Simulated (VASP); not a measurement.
# SnTe: convergence, Bader charges

SnTe, Fm-3m (no. 225), 2 atoms in the cell. PBEsol, Bader analysis of the density; PAW potentials Te, Sn_d (PBE set). VASP 6.6.1.

Wanted: Bader charges within 0.02 e; Bader volumes within 2 %.

Bader charges: positive where electrons are lost; found after the run by Yu and Trinkle's weights, with regions from AECCAR0 + AECCAR2 (from CHGCAR where LAECHG is off, as in the naive input) and electrons from CHGCAR.

POSCAR:
```
SnTe
1.0
    0.0000000000      3.1508500000      3.1508500000
    3.1508500000      0.0000000000      3.1508500000
    3.1508500000      3.1508500000      0.0000000000
Te Sn
1 1
Direct
    0.5000000000      0.5000000000      0.5000000000
    0.0000000000      0.0000000000      0.0000000000
```

The series start from Fine FFT grid: 70 × 70 × 70; Cutoff ENCUT (eV): 500; k mesh: 6 × 6 × 6; PREC: Accurate. Each series keeps the choices made before it, and each single choice may use up half of a tolerance.

## Fine FFT grid

| Fine FFT grid | Bader charges, largest deviation (e) | Bader volumes, largest deviation against the largest value | SCF iterations | Time (s) |
|---|---|---|---|---|
| 40 × 40 × 40 | 0.003 | 0.12 % | 12 | 6.3 |
| 50 × 50 × 50 | 0.002 | 0.08 % | 12 | 4.6 |
| 70 × 70 × 70 | 0.001 | 0.044 % | 12 | 7.4 |
| 100 × 100 × 100 | 0.000 | 0.016 % | 12 | 12 |
| 140 × 140 × 140 (reference) | 0.000 | 0 % | 12 | 29 |

Chosen: 40 × 40 × 40, the loosest value from which every tighter one stays within half of the tolerance.

The chosen value ran slower here than the next tighter one.

## Cutoff ENCUT (eV)

| Cutoff ENCUT (eV) | Bader charges, largest deviation (e) | Bader volumes, largest deviation against the largest value | SCF iterations | Time (s) |
|---|---|---|---|---|
| 300 | 0.009 | 0.15 % | 12 | 4.3 |
| 400 | 0.003 | 0.047 % | 12 | 5.2 |
| 500 | 0.002 | 0.019 % | 12 | 6.3 |
| 700 (reference) | 0.000 | 0 % | 12 | 9.3 |

Chosen: 300.

## k mesh

| k mesh | Bader charges, largest deviation (e) | Bader volumes, largest deviation against the largest value | SCF iterations | Time (s) |
|---|---|---|---|---|
| 3 × 3 × 3 | 0.038 | 1 % | 12 | 3.1 |
| 4 × 4 × 4 | 0.032 | 0.89 % | 12 | 3.6 |
| 6 × 6 × 6 | 0.008 | 0.24 % | 12 | 4.3 |
| 8 × 8 × 8 | 0.001 | 0.049 % | 12 | 6.4 |
| 11 × 11 × 11 (reference) | 0.000 | 0 % | 12 | 10 |

Chosen: 6 × 6 × 6.

## PREC

| PREC | Bader charges, largest deviation (e) | Bader volumes, largest deviation against the largest value | SCF iterations | Time (s) |
|---|---|---|---|---|
| Accurate | 0.000 | 0 % | 12 | 4.3 |
| Normal | 0.000 | 0 % | 12 | 2.8 |

Chosen: Accurate; Normal would be accurate enough too and is faster here.

## All choices together

| Input | Bader charges, largest deviation (e) | Bader volumes, largest deviation against the largest value | Time (s) |
|---|---|---|---|
| pseudo valence density as the reference, default grid (naive) | 0.017 | 0.53 % | 4.0 |
| chosen settings | 0.002 | 0.23 % | 4.3 |
| reference settings throughout | 0.000 | 0 % | 56 |

The tolerance is met.

The naive input against the chosen one: PREC Normal instead of Accurate; ENCUT 500 instead of 300; LAECHG left to the program instead of yes; NGXF left to the program instead of 40; NGYF left to the program instead of 40; NGZF left to the program instead of 40.

Values of the reference run: Bader charges: -0.6067, 0.6067 e; Bader volumes: 36.56, 26 Å³.

## The input

INCAR:
```
PREC = Accurate
ENCUT = 300
EDIFF = 1E-6
ISMEAR = 0
SIGMA = 0.02
LASPH = True
LREAL = False
ALGO = Normal
NELM = 120
LWAVE = False
LCHARG = True
NBANDS = 17
KPAR = 2
GGA = PS
LAECHG = True
LORBIT = 11
NGXF = 40
NGYF = 40
NGZF = 40
```

KPOINTS:
```
Automatic mesh
0
Gamma
  6 6 6
  0 0 0
```

Commands:
```
cat potpaw_PBE.64/Te/POTCAR potpaw_PBE.64/Sn_d/POTCAR > POTCAR
mpirun -np 2 vasp_std > vasp.out
# then, outside VASP: Bader regions from AECCAR0 + AECCAR2, electrons from CHGCAR
```

The naive input happens to agree within the tolerance here, in 4.0 s.

Limits: the charges usually drift with the spacing of the fine grid, so the finest grid run can still be off by some thousandths to hundredths of an electron.

The chosen input took VASP 6.6.1 4.3 s on 2 cores (Intel Xeon 6975P-C (Granite Rapids)), a shared host.
